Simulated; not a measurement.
Predict the output of the script below (Python API).

`bas_xc.py`:
```python
"""Functional comparison for BAs (totals differ with the potentials too)."""

import warnings

import dft as az
from tabulate import tabulate

FILLING = "fixed"
KGRID = (6, 6, 4)

warnings.simplefilter("ignore", az.DeckWarning)

cell = (
    az.Lattice.from_parameters(3.390934, 3.390934, 5.609546, alpha=90, beta=90, gamma=120)
    .space_group(186)
    .atom("B", [1 / 3, 2 / 3, 0.374676])
    .atom("As", [1 / 3, 2 / 3, 0.000323])
)

setup = cell.calculation()
setup = setup.occupations(FILLING)
setup = setup.kpoints(*KGRID)
setup = setup.pseudopotentials("paw")
setup = setup.band_table()

rows = []
for value in ["lda", "pbesol", "blyp"]:
    summary = setup.functional(value).run().report
    rows.append((value, summary["free_energy_ev"] / len(summary["lattice"]["sites"]), summary["n_iterations"], summary["gap_by_band_count_ev"], summary["n_kpoints"]))

print(tabulate(rows, headers=["functional", "F/atom (eV)", "iterations", "gap by band count (eV)", "k-points"], floatfmt=".4f", tablefmt="grid"))
```

```console
$ python bas_xc.py
+--------------+---------------+--------------+--------------------------+------------+
| functional   |   F/atom (eV) |   iterations |   gap by band count (eV) |   k-points |
+==============+===============+==============+==========================+============+
| lda          |    -2461.7344 |            6 |                   1.0937 |         21 |
+--------------+---------------+--------------+--------------------------+------------+
| pbesol       |    -2482.8649 |            7 |                   1.0460 |         21 |
+--------------+---------------+--------------+--------------------------+------------+
| blyp         |    -2511.4884 |            7 |                   1.3837 |         21 |
+--------------+---------------+--------------+--------------------------+------------+
```

What to keep in mind:
- Semilocal gaps usually lie well under measured ones.
- The structure comes from a database of computed cells and needn't be a stable or known phase.
- Levels are Kohn-Sham eigenvalues on this mesh, without spin-orbit coupling.
- Total energies of different functionals can't be compared; pressures, moments and gaps at this one structure can.
- Finished in 6 s on 1 thread of Arm Neoverse V2, with other jobs on the host, peak memory 0.37 GiB.
